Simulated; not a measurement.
# BeF2 with a Be vacancy — gradients around a point defect

Defect: a Be vacancy, cell charge -2, 35 atoms; a supercell of BeF2 (space group I-43m) built from an entry of the Crystallography Open Database (COD), with the ions relaxed around the defect (PBE).

Space group P-4 (No. 81); a = 8.5297, c = 8.5297 Å.

```csv
site,Wyckoff,site symmetry,x,y,z
Be1,1b,-4..,0.0000,0.0000,0.5000
Be2,4h,1,0.0475,0.2519,0.7393
Be3,4h,1,0.5497,0.7571,0.2490
Be4,1a,-4..,0.0000,0.0000,0.0000
Be5,1d,-4..,0.5000,0.5000,0.5000
F12,4h,1,0.0181,0.1499,0.8931
F13,4h,1,0.5536,0.6394,0.3949
F16,4h,1,0.3826,0.2947,0.1026
F17,4h,1,0.9165,0.8748,0.6054
F20,4h,1,0.3473,0.0960,0.3162
F21,4h,1,0.8144,0.6331,0.7588
```

One atom of each set is listed.

The vacancy sits at fractional position (0.5000, 0.5000, 0.0000).

Level of theory: DFT, PBE, plane waves and PAW, scalar-relativistic, 420 eV cutoff, Γ-centred 2×2×2 k-points, Fermi–Dirac smearing 0.01 eV, cell charge -2.

V_zz is the principal component of the electric field gradient with the largest magnitude, η = (V_xx − V_yy)/V_zz and C_Q = eQV_zz/h.

Moments used: Q(9Be) = 52.88 mb. A dash for C_Q marks nuclei without such a moment.

The last gradient column comes from a run on the pure host: its own cell of 18 atoms at the same lattice, PBE, 4×4×4 k-points, ions relaxed with PBE. Small differences can come from the two k-meshes.

Problem. List the sites by distance from the defect with their parameters.

Solution. The run is not spin-polarised.

```csv
site,atoms alike,distance (Å),to the next image (Å),V_zz (10²¹ V/m²),η,C_Q (MHz),V_zz (η) in the pure host
F16,4,2.20,6.91,5.42,0.21,–,11.08 (0.13)
Be3,4,3.08,6.70,-0.69,0.07,-0.880,-0.048 (0.00)
F21,4,3.57,6.30,10.95,0.15,–,11.08 (0.13)
F13,4,3.60,5.32,11.25,0.09,–,11.08 (0.13)
Be5,1,4.26,4.26,-0.056,0.00,-0.072,-0.048 (0.00)
F20,4,4.57,5.90,10.11,0.22,–,11.08 (0.13)
Be2,4,4.93,5.59,0.22,0.24,0.283,-0.048 (0.00)
F12,4,5.16,5.41,12.19,0.05,–,11.08 (0.13)
F17,4,5.85,6.81,10.55,0.21,–,11.08 (0.13)
Be1,1,7.39,7.39,-0.038,0.00,-0.049,-0.048 (0.00)
```

The nearest sites are listed, then the nearest (where missing) and the farthest of each element: 10 of 11 sites, with |V_zz| up to 0.059 on the others.

Against the pure host, among the host's own atoms, the gradient tensor moves most on F16 at 2.20 Å, by 10.26 along its most changed direction (V_zz from 11.08 to 5.42); on Be1, the farthest listed (7.39 Å), it moves by 0.01.

The defect repeats with the cell of 35 atoms, so it feels its images. Be5, F12 and Be1 lie about as near to a second image as to the first, so V_zz and η there (zeros too) aren't those beside a lone defect. A uniform background compensates the cell's charge.

The relaxation (13 steps) took 5 min of wall time (5 min of CPU time) and 1 GiB at its peak, on 1 thread of Arm Neoverse V2 (aarch64; 8 cores open to the job, memory cap 3.0 GiB, no GPU), a shared host with a load of 0.7 a core.
